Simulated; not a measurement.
**Which way does ZrO2 + TiSe2 ⇌ ZrSe2 + TiO2 run?**

Plane-wave DFT with scalar-relativistic PAW potentials, cutoff 500 eV, Γ-centred meshes chosen by cell and gap, Gaussian smearing with energies taken to zero width. Every cell was relaxed (cell and atoms) in a run of its own, within the symmetry of its start. Functional: r2SCAN.

Total energies hold large constants for each element; a whole number of eV per atom of each element is taken off below, which cancels in a balanced reaction.

| compound | lowest structure computed | structures tried | V (Å³/atom) | gap on mesh (eV) | E (eV per formula unit, common shift removed) |
| --- | --- | --- | --- | --- | --- |
| ZrO2 | P2_1/c | 12 | 11.81 | 4.16 | -11.2279 |
| TiSe2 | P-3m1 | 1 | 23.10 | 0.00 | -4.5345 |
| ZrSe2 | P-3m1 | 5 | 26.86 | 0.80 | -5.0195 |
| TiO2 | I4_1/amd | 12 | 11.40 | 2.57 | -10.3316 |

Work out the reaction energy at 0 K.

ΔE = E(ZrSe2) + E(TiO2) − E(ZrO2) − E(TiSe2) = 0.411 eV, or 40 kJ per mole of reaction (69 meV/atom). The left side is lower: Zr takes O and Ti takes Se. Pauling's electronegativities (Zr 1.33, Ti 1.54; O 3.44, Se 2.55) would pair Zr with O, the most ionic bond; the result follows that. All four are computed as solids; where they are solids at ordinary conditions entropy changes little. A lower structure that wasn't tried would shift the value, and mixed crystals may lie lower than either side.

An odd mesh misses points on the zone edge, so a gap read on it can be too wide. Each cell of TiSe2, ZrSe2 holds layers, and r2SCAN describes their binding at middle range but leaves out its long-range dispersion part.

Time and hardware: 4 timed runs behind this (r2SCAN cell relaxation; inputs of 3 to 12 atoms) needed 82 s to 5.3 min of wall time each, on 1 to 2 threads of Arm Neoverse V2 or virtual AMD Turin (Zen 5). Launch command of the longest: `dft run input.yaml --threads 2 --pin off --max-ram 5120MiB --backend cpu --events-out ev --progress --plain --runs-dir out`. The hosts were shared, so the times are rough. The program was a development build.
